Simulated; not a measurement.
The system is KBr.

```
Br K
1.0
     0.00000    3.30000    3.30000
     3.30000    0.00000    3.30000
     3.30000    3.30000    0.00000
Br K
1 1
Direct
  0.50000 0.50000 0.50000
  0.00000 0.00000 0.00000
```

```yaml
Program: an electronic-structure code
Task: relaxation of cell and atoms
Functional: RPBE
Potentials_or_basis: built-in PAW
Cutoff: "420 eV (not typed: the program's choice for these potentials)"
k_mesh: 7 × 7 × 7
Occupations: fermi-dirac, width 0.05 eV
Spin: no spin polarisation
```

At the start: volume 35.94 Å³/atom.

Question: How do energy, volume and symmetry change on relaxing?

Answer: It ends after 5 steps and the volume is 41.43 Å³/atom (+15.3 %); space group Fm-3m (No. 225, to 0.05 Å).

Step by step:
```
step  energy change (eV)  largest force (eV/Å)  volume (Å³)
   1              0.0000                0.0000        71.87
   2             -0.0456                0.0000        76.63
   3             -0.0636                0.0000        81.63
   4             -0.0644                0.0000        82.85
   5             -0.0645                0.0000        82.85
```

Final structure:
```cif
data_structure
_symmetry_space_group_name_H-M 'P 1'
_symmetry_Int_Tables_number 1
_cell_length_a 4.8934
_cell_length_b 4.8934
_cell_length_c 4.8934
_cell_angle_alpha 60.000
_cell_angle_beta 60.000
_cell_angle_gamma 60.000
_cell_volume 82.85
loop_
_atom_site_label
_atom_site_type_symbol
_atom_site_fract_x
_atom_site_fract_y
_atom_site_fract_z
_atom_site_occupancy
Br1 Br 0.50000 0.50000 0.50000 1
K1 K 0.00000 0.00000 0.00000 1
```

Caveat: the volume moved by over 15 %; the plane-wave basis is chosen anew once the cell has moved, so the energies of steps on either side of that aren't comparable; the PAW data sets come from PBE, with cores solved anew for the run's functional, which leaves a small shift of forces and pressure.

Time and hardware: a run of the RPBE cell relaxation behind this (2 atoms in its input) needed 2.1 s on 2 threads of Intel Xeon 6975P-C (Granite Rapids), with a peak memory of 0.37 GiB. The command was `dft run input.yaml --threads 2 --pin off --max-ram 5632MiB --backend cpu --events-out ev --progress --plain --runs-dir out`. The host was shared, and the program was a development build.
